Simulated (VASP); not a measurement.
# Vacuum levels of a slab or layer: which cutoff ENCUT (eV) is enough?

VASP 6.6.1, vacuum levels of a slab or layer with PBE. Wanted: face levels within 0.04 eV; energy within 2 meV/atom; forces within 0.02 eV/Å.

Each entry is the loosest tested value from which on all tighter ones lie within half of the tolerance of the tightest run of that material's series.

In 8 of the 8 materials the energy asks for a tighter value than the face levels.

| Material | Face levels: cutoff ENCUT (eV) | Energy: cutoff ENCUT (eV) | Forces: cutoff ENCUT (eV) |
|---|---|---|---|
| InAs (slab) | ≤ 190 | 280 | 240 |
| HfO₂ (slab) | 400 | > 600 | 600 |
| PbS (slab) | ≤ 210 | 390 | 260 |
| ZnO (slab) | 400 | > 600 | 400 |
| BaTiO₃ (slab) | 400 | > 600 | 600 |
| GaAs (slab) | ≤ 230 | 330 | ≤ 230 |
| CdTe (slab) | ≤ 220 | 410 | 280 |
| InP (slab) | ≤ 200 | 380 | 260 |

A ≤ means that even the loosest run tried was enough; a > means that the value before the tightest run was still off, so the need isn't settled.

Time and hardware: 8 timed runs behind this (PBE relaxation; inputs of 4 to 10 atoms) took 14 min to 1.8 h of wall time each (median 47 min), on 4 MPI ranks of various AMD EPYC and Intel Xeon processors. Launch command: `mpirun -np 4 vasp_std > vasp.out`. The hosts were shared, so the times are rough.
